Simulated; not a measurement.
## Run times of several calculations on CdSe with Cs replacing Cd

CdSe with Cs replacing Cd, cell charge -1. Cell: 32 atoms, space group P3m1, a = 8.600 Å, b = 8.600 Å, c = 14.040 Å, α = 90.00°, β = 90.00°, γ = 120.00°.

All runs are DFT with the program on 4 threads of Intel Xeon 6975P-C (Granite Rapids) (x86_64; 16 cores open to the job, memory cap 8.0 GiB, no GPU), a shared host.

Problem. Rank the runs by wall time, shortest first.
A. single point at relaxed positions, r2SCAN, 500 eV, 3×3×2 k-points, smearing 0.01 eV
B. relaxation of the ions, PBE, 420 eV, 3×3×2 k-points, smearing 0.01 eV
C. single point, PBE, 420 eV, 3×3×2 k-points, smearing 0.01 eV

Solution. C (54 s, 5.3 GiB), A (78 s, 5.7 GiB), B (5 min, 5.6 GiB).
